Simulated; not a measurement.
# Notes on a calculation: LaSb (rocksalt structure)

**What was measured.** A cell as deposited of cubic LaSb (space group Fm-3m), temperature not stated, from the Crystallography Open Database (1990), has a = 6.490 Å and 34.17 Å³/atom.

Method: PBE, scalar-relativistic; no spin polarisation; PAW, 420 eV, 10×10×10 k-mesh, Gaussian smearing of 0.05 eV; PAW files: the program's generated set soft_2.

The start was a prototype's sites filled with these elements; the Crystallography Open Database holds the compound in this structure.

The first cell, 1 % over the database's volume:

```yaml
crystal:
  lattice:
    - [0.00000, 3.25578, 3.25578]
    - [3.25578, 0.00000, 3.25578]
    - [3.25578, 3.25578, 0.00000]
  atoms:
    - { symbol: La, position: [0.50000, 0.50000, 0.50000] }
    - { symbol: Sb, position: [0.00000, 0.00000, 0.00000] }
```

The first steps of the search for zero pressure:

| run | level | k-mesh | kind | V (Å³/atom) | P (GPa) | gap on the mesh (eV) |
| --- | --- | --- | --- | --- | --- | --- |
| 1 | PBE | 10×10×10 | fixed cell | 34.51 | 0.9 | metal |
| 2 | PBE | 10×10×10 | fixed cell | 34.73 | 0.6 | metal |

(1) At which volume does PBE reach zero pressure?

Answer:

(1) 35.11 Å³/atom, about 1.7 % over the start.

The steps that followed:

| run | level | k-mesh | kind | V (Å³/atom) | P (GPa) | E − E(final) (meV/atom) | gap on the mesh (eV) |
| --- | --- | --- | --- | --- | --- | --- | --- |
| 3 | PBE | 10×10×10 | fixed cell | 35.11 | 0.0 | 0.0 | metal |

Cell and atoms are those of this level's equilibrium.

The final structure (symmetry read at 0.01 Å). Symmetry: Fm-3m, No. 225, cubic system. Conventional cell: a = 6.549 Å, b = 6.549 Å, c = 6.549 Å, α = 90.00°, β = 90.00°, γ = 90.00°. La (site symmetry m-3m) has 6 Sb at 3.27 Å as nearest neighbours. Sb (site symmetry m-3m) has 6 La at 3.27 Å as nearest neighbours. (Neighbours are counted to 15 % beyond the shortest distance.)

```csv
atom,site,symmetry,x,y,z
La,4b,m-3m,0.5000,0.0000,0.0000
Sb,4a,m-3m,0.0000,0.0000,0.0000
```

- At the final geometry the gap, band path included, is zero (metallic).
- The equation of state gives B0 = 52 GPa and B0′ = 4.4.
- Against the elements' standard states, run alike and uncorrected, the formation energy is -1.28 eV/atom.

**Why it comes out so.**

Formal charges La³⁺, Sb³⁻ balance and leave closed shells on every ion, yet the run finds no gap: the anions' valence bands overlap the cations' empty bands by 0.4 eV on the mesh. Semilocal functionals make gaps too small, by up to about 1 eV in such compounds, so the real crystal may have a narrow gap or be a semimetal.

Bader charges against formal ones: La +1.49 (+3), Sb −1.49 (−3). The cations give up 50 % of the formal charge; Bader charges stay under formal ones because the anions' density reaches into the cations' basins, the more so the higher the formal charge and the softer the anion.

**Against experiment.** PBE gives 6.549 Å and 35.11 Å³/atom, +2.8 % in volume (+0.9 % in length) from the database's cell. PBE usually overestimates volumes by a few per cent.

No spin–orbit coupling, a notable omission for heavy elements.

Cost: 11 of the runs behind this (PBE single point; inputs of 2 atoms) needed 3.2 to 20 s of wall time each (median 4.3 s), on 2 threads of Arm Neoverse N1. Launch command: `dft run input.yaml --threads 2 --pin off --max-ram 3072MiB --backend cpu --events-out ev --progress --plain --runs-dir out`. The hosts were shared, so the times are rough. The program was a development build.
